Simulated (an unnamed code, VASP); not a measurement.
## One calculation of ZrH, two programs

File INCAR:

```
SYSTEM = ZrH
PREC = Accurate
ENCUT = 520
EDIFF = 1E-6
ISMEAR = 0
SIGMA = 0.1
LREAL = .False.
LASPH = .True.
NELM = 100
ALGO = Normal
ISIF = 2
LWAVE = .False.
LCHARG = .False.
GGA = PE
NBANDS = 21
```

Contents of KPOINTS:

```
Automatic mesh
0
Gamma
  6 6 4
  0 0 0
```

File POSCAR:

```
ZrH
1.0
    3.2355810000      0.0000000000      0.0000000000
    0.0000000000      3.2355810000      0.0000000000
    0.0000000000      0.0000000000      5.0014740000
Zr H
2 2
Direct
    0.0000000000      0.5000000000      0.5000000000
    0.5000000000      0.0000000000      0.0000000000
    0.5000000000      0.5000000000      0.2500000000
    0.5000000000      0.5000000000      0.7500000000
```

Input for the unnamed code:

```yaml
crystal:
  lattice:
    - [3.235581, 0.0, 0.0]
    - [0.0, 3.235581, 0.0]
    - [0.0, 0.0, 5.001474]
  atoms:
    - { symbol: Zr, position: [0.0, 0.5, 0.5] }
    - { symbol: Zr, position: [0.5, 0.0, 0.0] }
    - { symbol: H, position: [0.5, 0.5, 0.25] }
    - { symbol: H, position: [0.5, 0.5, 0.75] }
basis:
  ecutwfc: 420
kpoints:
  mp_grid: { grid: [6, 6, 4] }
hamiltonian:
  xc: pbe
scf:
  occupations: { method: gaussian, width: 0.1 }
output:
  forces: true
  stress: true
  eigenvalues: true
```

The cell comes from a database or a generator and needn't be the stable form of this composition.

Alike in both runs: task single point; functional PBE; k mesh 6 × 6 × 4; occupations gaussian, width 0.1 eV; no spin polarisation.

|  | VASP | unnamed code |
| --- | --- | --- |
| version | VASP 6.6.1 | unnamed code |
| potentials or method | VASP PAW PBE potentials, release 64 (Zr_sv, H) | scalar-relativistic, plane waves, PAW |
| plane-wave cutoff (eV) | 520 | 420 |
| valence electrons in the cell | 26 | 26 |

```tsv
	VASP	unnamed code	unnamed code less VASP
gap on the k mesh at the Fermi level (eV)	none	none	-
pressure (GPa)	0.1	0.1	+0.01
largest component of the traceless stress (GPa)	0.20	0.20	+0.008
```

A gap of «none» marks a metal or a gap that the smearing closes.
